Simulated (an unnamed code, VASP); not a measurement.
## One calculation of RbCl, two programs

Contents of INCAR:

```
SYSTEM = RbCl
  PREC = Accurate
  ENCUT = 520
  EDIFF = 1E-6
  ISMEAR = 0
  SIGMA = 0.01
  LREAL = .False.
  LASPH = .True.
  NELM = 100
  ALGO = Normal
  ISIF = 2
  LWAVE = .False.
  LCHARG = .False.
  GGA = CA
  NBANDS = 15
```

The input KPOINTS:

```
regular mesh
0
Gamma
  6 6 6
  0 0 0
```

Contents of POSCAR:

```
RbCl
1.0
    3.9324571035      0.0000000000      0.0000000000
    0.0000000000      3.9324571035      0.0000000000
    0.0000000000      0.0000000000      3.9324571035
Rb Cl
1 1
Direct
    0.0000000000      0.0000000000      0.0000000000
    0.5000000000      0.5000000000      0.5000000000
```

Input for the unnamed code:

```yaml
crystal:
  lattice:
    - [3.9324571035, 0.0, 0.0]
    - [0.0, 3.9324571035, 0.0]
    - [0.0, 0.0, 3.9324571035]
  atoms:
    - { symbol: Rb, position: [0.0, 0.0, 0.0] }
    - { symbol: Cl, position: [0.5, 0.5, 0.5] }
kpoints:
  mp_grid: { grid: [6, 6, 6] }
  band_path:
    path:
      - [0.0, 0.0, 0.0]
      - [0.0, 0.5, 0.0]
      - [0.5, 0.5, 0.0]
      - [0.5, 0.5, 0.5]
      - [0.0, 0.5, 0.5]
    npoints: 1
hamiltonian:
  xc: lda
scf:
  occupations: { method: fixed }
  n_extra_bands: 4
output:
  forces: true
  stress: true
  eigenvalues: true
```

Alike in both runs: task single point; functional LDA; k mesh 6 × 6 × 6; no spin polarisation.

|  | VASP | unnamed code |
| --- | --- | --- |
| version | VASP 6.6.1 | unnamed code |
| potentials or method | VASP PAW LDA potentials, release 64 (Rb_sv, Cl) | plane waves, PAW |
| plane-wave cutoff (eV) | 520 | 420 |
| occupations | gaussian, width 0.01 eV | fixed |
| valence electrons in the cell | 16 | 16 |

The unnamed code gave:

* gap on the k mesh at the Fermi level (eV): 4.54
* pressure (GPa): -2.3

What did VASP give for the same quantities?

gap on the k mesh at the Fermi level (eV): 4.55; pressure (GPa): -2.3.

A k mesh can miss the band edges.

Run times:

|  | unnamed code | VASP |
| --- | --- | --- |
| wall time | 0.54 s | not given |
| run on | 2 threads | 1 core |
| processor | not recorded | Intel Xeon Platinum 8488C (Sapphire Rapids) |
| launch command | `dft run input.yaml --threads 2 --pin off --max-ram 2211MiB --backend cpu --events-out ev --progress --plain --runs-dir out` | `mpirun -np 1 vasp_std > vasp.out` |

Each time is that of a single run on a shared host, so it is rough. A run may also have computed things that aren't shown. The unnamed code was a development build.
